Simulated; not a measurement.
A relaxed cell of GaSe is given with its symmetry left out. It was relaxed at this level from a Materials Project cell.

Theory: DFT PBE, scalar-relativistic, plane waves, PAW. Cutoff 420 eV, Γ-centred mesh, Gaussian smearing, no spin polarisation.

```xyz
4
Lattice="1.9077 1.1014 9.1083 -1.9077 1.1014 9.1083 0.0000 -2.2028 9.1083" Properties=species:S:1:pos:R:3 pbc="T T T"
Ga    0.0000    0.0000   26.0859
Ga    0.0000    0.0000    1.2298
Se    0.0000    0.0000    6.6977
Se    0.0000    0.0000   11.5098
```

Formation energies are uncorrected and refer to the elements' standard structures at the same level.

Question: Find its symmetry and describe it.

Answer: R3m (No. 160). Conventional cell: a = 3.815 Å, c = 27.325 Å. Around Ga on its first site lie 1 Ga at 2.47 Å and 3 Se at 2.50 Å; Ga on its second site is surrounded by 1 Ga at 2.47 Å and 3 Se at 2.50 Å; Se on its first site is surrounded by 3 Ga at 2.50 Å; Se on its second site is surrounded by 3 Ga at 2.50 Å.

Question: What is its formation energy per atom?

Answer: −0.595 eV/atom. Whether it is stable depends on the other phases of the system, which aren't compared here.

Question: Is it a metal?

Answer: No, the gap on the 12×12×12 mesh is 1.34 eV.

The last run used a 12×12×12 mesh for its 4-atom cell and Gaussian smearing of 0.02 eV. Weakly bound directions are ill-defined at this level, which has no dispersion term. Kohn–Sham gaps at this level usually fall short of measured ones. The reference form of Se is held partly by dispersion forces, which this level lacks. A structure relaxed within its symmetry needn't be a true minimum.

Wall-clock times with 4 atoms in the input, where recorded: PBE single point, 10 s; PBE cell relaxation (2 runs), 2.8 to 11 min each. They ran on one thread of AMD EPYC 7R43 (Zen 3). Launch command: `dft run input.yaml --threads 1 --pin off --max-ram 2560MiB --backend cpu --events-out ev --progress --plain --runs-dir out`. The times give a sense of scale, and aren't a controlled comparison. The hosts were shared, and the program was a development build.
